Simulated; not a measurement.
LiBi: levels along high-symmetry lines

```
CELL_PARAMETERS angstrom
3.32059 0.00000 0.00000
0.00000 3.32059 0.00000
0.00000 0.00000 4.31979
ATOMIC_POSITIONS crystal
Li 0.50000 0.50000 0.50000
Bi 0.00000 0.00000 0.00000
```

Atom numbers follow the list: Li1, Bi2.

The cell is the one relaxed in the Materials Project (mp-22902), not relaxed further here; entries there can be hypothetical.

No spin–orbit coupling, which matters for the heavy atoms here.

Method: DFT, PBE, all-electron LAPW, scalar-relativistic.

Settings: a Γ-centred 10×10×8 k mesh, Fermi–Dirac smearing of 0.03 eV, basis error target 0.5 meV/atom, no spin polarisation.

Points in fractions of the reciprocal vectors of this cell: Γ (0, 0, 0), X (0, 0.5, 0), M (0.5, 0.5, 0), Z (0, 0, 0.5), R (0, 0.5, 0.5), A (0.5, 0.5, 0.5). The path joins them by straight lines in the order Γ–X–M–Γ–Z–R–A–Z–X; legs that retrace an earlier one aren't tabulated. Energies are in eV from the Fermi level.

Question: Metal or insulator at this level of theory?

Answer: No gap opens: metallic or semimetallic.

Question: Tabulate bands 18 to 22, counted from the lowest band of the run, along the path.

Answer: 
```csv
k (1/Å),point,band 18,band 19,band 20,band 21,band 22
0.00,Γ,-12.24,-1.74,1.66,2.88,2.88
0.19,,-12.12,-1.60,1.34,1.93,3.02
0.38,,-11.79,-1.18,-0.68,2.03,3.43
0.57,,-11.28,-2.63,-0.54,2.37,4.06
0.76,,-10.74,-4.07,0.19,2.75,4.73
0.95,X,-10.49,-4.64,0.59,2.95,4.22
1.14,,-10.37,-4.52,0.72,2.67,4.17
1.32,,-10.03,-4.19,1.04,1.12,3.96
1.51,,-9.51,-3.71,-0.91,1.69,3.94
1.70,,-8.94,-3.22,-2.41,2.28,2.83
1.89,M,-8.67,-3.00,-3.00,2.40,2.55
2.16,,-9.21,-2.67,-2.60,1.97,3.24
2.43,,-10.31,-1.70,-1.63,0.64,3.34
2.69,,-11.34,-0.62,-0.25,-0.18,2.51
2.96,,-12.01,-1.45,1.33,1.67,2.16
3.23,Γ,-12.24,-1.74,1.66,2.88,2.88
3.38,,-12.21,-2.20,2.28,2.94,2.94
3.52,,-12.14,-3.04,3.10,3.10,3.60
3.67,,-12.04,-3.80,3.34,3.34,4.95
3.81,,-11.96,-4.31,3.56,3.56,5.68
3.96,Z,-11.92,-4.49,3.66,3.66,5.84
4.15,,-11.81,-4.38,2.08,3.79,6.48
4.34,,-11.46,-4.05,-0.18,4.19,4.68
4.53,,-10.94,-3.57,-2.21,3.14,4.75
4.71,,-10.38,-3.71,-3.06,1.99,5.31
4.90,R,-10.12,-4.29,-2.82,1.54,5.56
5.09,,-10.00,-4.16,-2.68,1.59,4.22
5.28,,-9.67,-3.77,-2.25,1.74,1.96
5.47,,-9.16,-3.19,-1.57,-0.12,1.96
5.66,,-8.62,-2.57,-1.66,-0.73,2.18
5.85,A,-8.36,-2.26,-2.26,-0.21,2.28
6.12,,-8.88,-2.03,-1.92,-1.15,2.52
6.38,,-9.97,-2.51,-1.26,-0.91,3.26
6.65,,-11.00,-3.59,0.10,0.64,4.49
6.92,,-11.69,-4.26,1.99,2.50,6.21
7.19,Z,-11.92,-4.49,3.66,3.66,5.84
7.43,,-11.84,-4.20,2.01,3.70,6.27
7.66,,-11.58,-3.35,-0.37,3.88,5.21
7.90,,-11.17,-2.50,-2.02,4.26,4.32
8.14,,-10.71,-4.04,-0.43,3.53,4.24
8.38,X,-10.49,-4.64,0.59,2.95,4.22
```

Cost: the run behind this (2 atoms in its input) took 13 s of wall time on one thread (processor not recorded). Command: `dft run input.yaml --threads 1 --pin off --max-ram 2048MiB --backend cpu --events-out ev --progress --plain --runs-dir out`. The program was a development build.
